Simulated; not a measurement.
The system is TiRh.

```
CELL_PARAMETERS angstrom
2.98800 0.00000 0.00000
0.00000 2.98800 0.00000
0.00000 0.00000 3.35000
ATOMIC_POSITIONS crystal
Rh 0.00000 0.00000 0.00000
Ti 0.50000 0.50000 0.50000
```

Below is the output of the program for this cell. Logs are shortened: lines on timing, memory, paths and dates and some standing lists are left out, and cuts for length are marked.

```text
Warning: RAYON_NUM_THREADS=2 ignored (pool sized by the plan → 2); use --threads N
Engine: dft, x86_64-unknown-linux-gnu
Pseudopotentials: kind: paw
Pseudopotential: Rh, paw, valence charge 17, recommended cutoff 420 eV (normal), Rh.paw
Pseudopotential: Ti, paw, valence charge 12, recommended cutoff 420 eV (normal), Ti.paw
Functional definition: PBEsol
  exchange = pbesol_x
  correlation = pbesol_c
Crystal: 2 atoms, lattice volume = 29.909 Å³
Basis set: ecut = 420 eV, 575 PW (Γ), exchange–correlation on 48×48×48 points (8 copies of the dense FFT grid, shifted against one another)
Bands: 19, of which v1, the nominal top of the filled ones, is band 15 counted from 1 (14 counted from 0)
Symmetry: 16 space group operations
Space group: P4/mmm (ITA 123), of the structure as read, at distance tolerance 3.1e-5 Å
k-points: 40 of 294
Non-local potential: Rh, projectors of the file, l = 0: 3, l = 1: 2, l = 2: 2, l = 3: 1
Non-local potential: Ti, projectors of the file, l = 0: 3, l = 1: 2, l = 2: 3, l = 3: 1
PAW form: soft (Blöchl's): semilocal exchange-correlation on the pseudo side does not see the compensation charge
PAW frozen core: Rh, regenerated for the run's functional, and the local potential with it (the file was generated under x = pbe(κ = 0.804, μ = 0.2195149727645171), c = pbe(β = 0.06672455060314922))
PAW frozen core: Ti, regenerated for the run's functional, and the local potential with it (the file was generated under x = pbe(κ = 0.804, μ = 0.2195149727645171), c = pbe(β = 0.06672455060314922))
PAW one-centre angular grid: Rh, 590 points (default); XC on 64 Gauss nodes
PAW one-centre angular grid: Ti, 590 points (default); XC on 64 Gauss nodes
Initial density: superposition of atomic densities (neutral atoms: chi_scale 0, normalization atom), corrected by the library's trained network
[... 131 lines left out ...]
  k-point 1: bands = ["-60.4488", "-38.8637", "-28.3630", "-28.3104", "-28.3104", "-15.2005", "-15.0617", "-15.0617", "11.3184", "13.3834", "13.4414", "15.9218", "15.9218", "16.6680", "18.3089", "19.4601", "20.4242", "20.4242", "20.7250"]
  k-point 2: bands = ["-60.4478", "-38.8621", "-28.3761", "-28.3081", "-28.3081", "-15.2582", "-15.0632", "-15.0632", "12.4741", "13.8932", "13.9962", "16.0077", "16.0077", "16.8702", "17.5386", "18.8199", "19.5153", "19.5153", "20.4099"]
  k-point 39: bands = ["-60.4293", "-38.8005", "-28.4221", "-28.4214", "-28.3659", "-15.3045", "-15.3029", "-15.2238", "14.1633", "14.3920", "14.5031", "16.4204", "16.4207", "16.5538", "17.3021", "18.2139", "20.5117", "20.9784", "25.7139"]
--- Elastic constants: 4 strain directions × 2 members + reference (group order 16) ---
  dense FFT box of the reference and of every strained cell: 24×24×24
  strains applied: 11, 33, 23, 12; error gains: componentwise 1.00 (the most a stress slope's error grows in a printed constant), spectral 1.41 (1 for all six strains in a standard setting)
  C = ∂σ_k/∂η_j (tension-positive GPa; Voigt order 11 22 33 23 13 12):
       238.036    132.260    159.608      0.000      0.000     -0.000
       132.260    238.036    159.608      0.000      0.000     -0.000
       159.031    159.031    223.505      0.000      0.000     -0.000
         0.000      0.000      0.000     40.752      0.000      0.000
         0.000      0.000      0.000      0.000     40.752      0.000
        -0.000     -0.000      0.000      0.000      0.000     51.539
  reference stress σ⁰ (GPa):      6.718      6.718      7.256     -0.000     -0.000     -0.000
  C* (energy form; C + prestress term) asymmetry max|C*_kj − C*_jk| = 3.988e-2 GPa — a small one proves nothing (zero by symmetry where the batch's group is 432, −43m or m−3m); a large one is finite-difference/SCF noise where every solve meets its electron count
  moduli (Voigt/Reuss/Hill, GPa): K = 177.93/177.74/177.83   G = 43.19/41.41/42.30   E = 117.57   ν = 0.390
  mechanically stable: yes (min eigenvalue of sym C = 40.75 GPa)
  strain η (Voigt 11):  stress-route row diagonal C_11 = 238.04 GPa, energy-path curvature d²(F+E_count+ΔE)/dδ²/Ω₀ = 237.94 GPa
         δ    σ_11 (GPa)             F (eV)   n_scf  n_hpsi   n_pw
    -2.000e-3       6.2392       -8814.1278839       9   22952    600   relax 0 steps, max|allowed force component| 1.59e-28 eV/Å
     2.000e-3       7.1914       -8814.1228715       6   16810    604   relax 0 steps, max|allowed force component| 2.52e-29 eV/Å
  strain η (Voigt 33):  stress-route row diagonal C_33 = 223.50 GPa, energy-path curvature d²(F+E_count+ΔE)/dδ²/Ω₀ = 223.40 GPa
         δ    σ_33 (GPa)             F (eV)   n_scf  n_hpsi   n_pw
    -2.000e-3       6.8072       -8814.1280919       8   13494    598   relax 0 steps, max|allowed force component| 2.52e-29 eV/Å
     2.000e-3       7.7012       -8814.1226767       6   10348    602   relax 0 steps, max|allowed force component| 2.52e-29 eV/Å
  strain η (Voigt 23):  stress-route row diagonal C_44 = 40.75 GPa, energy-path curvature d²(F+E_count+ΔE)/dδ²/Ω₀ = 37.25 GPa
         δ    σ_23 (GPa)             F (eV)   n_scf  n_hpsi   n_pw
    -2.000e-3      -0.0815       -8814.1254528       7   26055    602   relax 0 steps, max|allowed force component| 0.00e0 eV/Å
     2.000e-3       0.0815       -8814.1254528       5   22528    602   relax 0 steps, max|allowed force component| 0.00e0 eV/Å
  strain η (Voigt 12):  stress-route row diagonal C_66 = 51.54 GPa, energy-path curvature d²(F+E_count+ΔE)/dδ²/Ω₀ = 48.06 GPa
         δ    σ_12 (GPa)             F (eV)   n_scf  n_hpsi   n_pw
    -2.000e-3      -0.1031       -8814.1254478       6   17925    602   relax 0 steps, max|allowed force component| 2.68e-29 eV/Å
     2.000e-3       0.1031       -8814.1254478       4   15834    602   relax 0 steps, max|allowed force component| 6.71e-30 eV/Å
```

**Question.** What input gives this log?

**Answer.** Elastic constants with PBEsol, no spin polarisation. The files as run (others can give the same):

input.yaml
```yaml
crystal:
  lattice:
    - [2.988, 0.0, 0.0]
    - [0.0, 2.988, 0.0]
    - [0.0, 0.0, 3.35]
  atoms:
    - { symbol: Rh, position: [0.0, 0.0, 0.0] }
    - { symbol: Ti, position: [0.5, 0.5, 0.5] }
hamiltonian:
  xc: pbesol
  pseudopotentials: { kind: paw }
kpoints:
  mp_grid: { grid: [7, 7, 6] }
scf:
  occupations: { method: fermi_dirac, width: 0.05 }
output:
  forces: true
  stress: true
elastic:
  mode: relaxed_ion
  stencil: two_point
```

Potentials or basis: built-in PAW.
Command:
```bash
$ dft run input.yaml --threads 2 --pin off --max-ram 5632MiB --backend cpu --events-out ev --progress --plain --runs-dir out
```

Caveat: the cell is more than 3 GPa from zero pressure, which shifts response properties; elastic constants of metals need much finer meshes, so these are rough; the PAW data sets come from PBE, with cores solved anew for the run's functional, which leaves a small shift of forces and pressure.

Run time: the PBEsol elastic-constant run behind this (2 atoms in its input) took 22 s (wall time) on 2 threads of AMD EPYC (Zen 3), with a peak memory of 0.39 GiB. The host was shared, and the program was a development build.
